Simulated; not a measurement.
## CoCl$_{2}$, several self-consistent solutions

```yaml
crystal:
  lattice:
    - [1.77650, 1.02566, 5.78633]
    - [-1.77650, 1.02566, 5.78633]
    - [0.00000, -4.10265, 11.57267]
  atoms:
    - { symbol: Co, position: [0.00000, 0.00000, 0.00000] }
    - { symbol: Cl, position: [0.58913, 0.58913, 0.29457] }
    - { symbol: Cl, position: [0.41087, 0.41087, 0.20543] }
    - { symbol: Co, position: [0.00000, 0.00000, 0.50000] }
    - { symbol: Cl, position: [0.58913, 0.58913, 0.79457] }
    - { symbol: Cl, position: [0.41087, 0.41087, 0.70543] }
```

All energies were calculated with an electronic-structure code (r2SCAN; 500 eV; 7×7×4 Γ-centred mesh; fermi-dirac occupations of width 0.050 eV). The atoms are fixed and numbered as listed; spin is collinear, without spin-orbit coupling.

Different starts of the self-consistent cycle ended in different solutions. Their moments in μB:

| state | Co1 | Co4 | other atoms together | size of the net moment a cell |
| --- | --- | --- | --- | --- |
| A | 2.61 | 2.61 | 0.57 | 6.00 |
| B | 0.00 | 0.00 | 0.00 | 0.00 |
| C | 2.61 | -2.61 | 0.00 | 0.00 |

Site moments are taken in small spheres that don't touch (radius about 0.4 of the atom's shortest bond), so those of the magnetic atoms read low, and they needn't add up to the net moment. State B was run without spin polarisation.

**Question.** Rank the states by energy at zero smearing.

**Answer.** State A (parallel moments) is lowest; C (antiparallel, compensated) lies 3.3 meV above it, B (without moments) lies 530 meV above it, all counted an atom of the cell.

**Question.** Which states have a gap on the mesh, and what pressure does each exert on this cell?

**Answer.** A: gap 1.58 eV, 0.1 GPa; B: no gap, -7.1 GPa; C: gap 1.60 eV, 0.1 GPa (positive in compression). Moments take up room: without them the pressure is lower, so that state wants a smaller cell.

**Question.** Compare the parallel order A with the antiparallel order C.

**Answer.** Between A and C the moments keep their size (2.61 against 2.61 μB in the mean), so the difference mostly measures the exchange between the flipped sites: the parallel order gains 10 meV for each Co atom. The nearest flipped pair stands 3.55 Å apart. Flipped pairs are linked through Cl; the widest Co–Cl–Co angle among the nearer links is 93°, at 3.55 Å between the metal atoms. Links near a right angle give weak superexchange that is often ferromagnetic, which fits.

**Question.** How much does the cell gain by forming moments?

**Answer.** 530 meV an atom of the cell, or 1590 meV for each Co atom, against state B, which has none. A run without spin would miss this and give wrong energies and forces. That state isn't the paramagnet, which keeps its moments, so this is no ordering energy.

The cell is that of a Crystallography Open Database entry, unchanged but doubled along one cell vector so that moments can oppose.

Caveats: only orders that fit this cell and collinear spins were tried, so the true order may need a larger cell or canted moments; atoms and cell are not relaxed, and each state would relax in its own way; semilocal functionals without U often misplace the states of 3d oxides, halides and chalcogenides; the k mesh is coarse, so differences of a few meV are uncertain where a state is a metal; one start a pattern, so a lower state of the same pattern may exist; the nearest magnetic atoms form triangles, which frustrates antiparallel coupling, so the true order may be non-collinear or need another cell; the atoms stand off equilibrium, with forces up to 0.6 eV/Å.
